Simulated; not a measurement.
Input, command and steps of a relaxation.

```yaml
crystal:
  lattice:
    - [1.8482456552, 1.0670851266, 7.8892193256]
    - [-1.8482456552, 1.0670851266, 7.8892193256]
    - [0.0, -2.1341702531, 7.8892193256]
  atoms:
    - { symbol: Ga, position: [0.949077388, 0.949077388, 0.949077388] }
    - { symbol: Ga, position: [0.0505638636, 0.0505638636, 0.0505638636] }
    - { symbol: Se, position: [0.2333422015, 0.2333422015, 0.2333422015] }
    - { symbol: Se, position: [0.4330165469, 0.4330165469, 0.4330165469] }
basis:
  ecutwfc: 420
kpoints:
  mp_grid: { grid: [12, 12, 12] }
hamiltonian:
  xc: pbesol
scf:
  occupations: { method: gaussian, width: 0.02 }
output:
  forces: true
  stress: true
  eigenvalues: true
relax:
  adjacent_minimum: "off"
  f_tol: 0.01
  max_steps: 30
  cell: { stress_tol: 0.1, fix: [volume] }
```

```bash
dft run input.yaml --threads 1 --pin off --max-ram 2560MiB --backend cpu --events-out ev --progress --plain --runs-dir out
```

The calculation used DFT PBEsol, scalar-relativistic, plane waves, PAW.

The volume is held at 0.94 times that of the relaxed cell.

Of 4 frames 3 are shown, positions in Å and forces in eV/Å; the SCF threshold varies from step to step. Steps run on the plane waves of an earlier cell, with a Pulay correction in the pressure. The basis is chosen afresh for the last frame, the zero of the energies, and at times for earlier ones too; energy and pressure step there, also at an unchanged geometry.

```xyz
4
Lattice="1.8482 1.0671 7.8892 -1.8482 1.0671 7.8892 0.0000 -2.1342 7.8892" Properties=species:S:1:pos:R:3:forces:R:3 pbc="T T T" step=1 free_energy_over_end_meV_per_atom=2.91 pressure_GPa=2.63
Ga    0.0000    0.0000   22.4624    0.0000    0.0000    0.0817
Ga    0.0000    0.0000    1.1967    0.0000    0.0000   -0.0837
Se    0.0000    0.0000    5.5227    0.0000    0.0000   -0.2447
Se    0.0000    0.0000   10.2485    0.0000    0.0000    0.2467
4
Lattice="1.8566 1.0719 7.8186 -1.8566 1.0719 7.8186 0.0000 -2.1438 7.8186" Properties=species:S:1:pos:R:3:forces:R:3 pbc="T T T" step=2 free_energy_over_end_meV_per_atom=0.11 pressure_GPa=1.39
Ga    0.0000    0.0000   22.2420    0.0000    0.0000   -0.0246
Ga    0.0000    0.0000    1.2052    0.0000    0.0000    0.0183
Se    0.0000    0.0000    5.4229    0.0000    0.0000    0.0340
Se    0.0000    0.0000   10.2072    0.0000    0.0000   -0.0278
4
Lattice="1.8599 1.0738 7.7909 -1.8599 1.0738 7.7909 0.0000 -2.1476 7.7909" Properties=species:S:1:pos:R:3:forces:R:3 pbc="T T T" step=4 free_energy_over_end_meV_per_atom=0.00 pressure_GPa=1.39
Ga    0.0000    0.0000   22.1591    0.0000    0.0000    0.0052
Ga    0.0000    0.0000    1.2047    0.0000    0.0000   -0.0062
Se    0.0000    0.0000    5.4030    0.0000    0.0000    0.0010
Se    0.0000    0.0000   10.1721    0.0000    0.0000    0.0000
```

The run took 110 s on 1 thread of Intel(R) Xeon(R) 6975P-C (Granite Rapids), on a shared host, peak memory 0.75 GiB.

The cell holds layers, and where no dispersion correction was added their binding is poorly described.